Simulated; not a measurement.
YAu: stiffness from a series of strains

```xyz
2
Lattice="3.5590 0.0000 0.0000 0.0000 3.5590 0.0000 0.0000 0.0000 3.5590" Properties=species:S:1:pos:R:3 pbc="T T T"
Y     1.7795    1.7795    1.7795
Au    0.0000    0.0000    0.0000
```

Atoms are numbered in the order listed.

The cell comes from COD entry 1510318, which wasn't checked; take it as a given geometry.

No spin–orbit coupling, which matters for the heavy atoms here.

These are results of an electronic-structure code, DFT, LDA, all-electron LAPW, scalar-relativistic, not measurements.

Numerical set-up: a Γ-centred 10×10×10 k mesh, Fermi–Dirac smearing of 0.05 eV, basis error target 1 meV/atom, no spin polarisation.

The strain is applied along the Cartesian axes of the cell as listed (the other components stay zero). Fractional coordinates are held (clamped ions).

σ is the change of stress from the unstrained cell, whose pressure is -3.44 GPa (positive in compression); in σ tension is positive, so slopes are stress–strain coefficients at that pressure. In a metal the k mesh adds noise.

Only quantities that a quadratic follows smoothly over the whole series are listed; rougher ones are left out.

```
εxx = εyy  σzz (GPa)  σxx (GPa)
  -0.0200      -3.03      -4.38
  -0.0100      -1.38      -2.12
   0.0000       0.00       0.00
   0.0200       2.24       3.74
```

Q: Fit the series and read off the stiffness at zero strain.

A: Least-squares fits y = p0 + p1 x + p2 x² to the rows give σzz (GPa): p1 = 131, p2 = -1000; σxx (GPa): p1 = 203, p2 = -790. So 2 C12 = 131 GPa and C11 + C12 = 203 GPa.

Q: One run, at εxx = εyy = 0.0100, is withheld. Predict its row.

A: The fits give 1.23, 1.95; the run gave 1.18, 1.96.

Time and hardware: 5 timed runs behind this (inputs of 2 atoms) took 37 to 48 s of wall time each (median 43 s), on one thread of Arm Neoverse V2. Launch command: `dft run input.yaml --threads 1 --pin off --max-ram 3072MiB --backend cpu --events-out ev --progress --plain --runs-dir out`. The hosts were shared, and the program was a development build.
